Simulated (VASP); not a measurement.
# TiSi: equation of state with PBE

Crystal: TiSi.

```
Ti Si
1.0
     1.81618   -2.11762    0.00000
     1.81618    2.11762    0.00000
     0.00000    0.00000    3.80393
Ti Si
1 1
Cartesian
  1.8162 0.0000 0.0000
  0.0000 0.0000 1.9020
```

The cell comes from a database or a generator and needn't be the stable form of this composition.

```yaml
Program: VASP 6.6.1
Task: equation of state
Functional: PBE
Potentials_or_basis: VASP PAW PBE potentials, release 64 (Ti_sv, Si)
Cutoff: 520 eV
k_mesh: 10 × 10 × 7
Occupations: fermi-dirac, width 0.05 eV
Spin: no spin polarisation
Further_INCAR_settings: ALGO = Normal; EDIFF = 1e-07; NBANDS = 15
```

```
Equilibrium volume                        : 14.63 Å³/atom
Bulk modulus at fixed shape and positions : 137 GPa
Pressure derivative of the bulk modulus   : 3.9
```

Energy against volume, from the lowest point:
```tsv
volume (Å³/atom)	energy (meV/atom)
13.752	25.05
14.045	10.81
14.337	2.64
14.630	0.00
14.922	2.37
15.215	9.26
15.508	20.25
```

All runs of the series together: 2.1 min on 1 thread of Intel(R) Xeon(R) 6975P-C (Granite Rapids) (shared host).

Caveat: the cell was scaled at fixed shape and fractional positions, which overstates the stiffness of a crystal with free parameters, most of all of layers and chains.
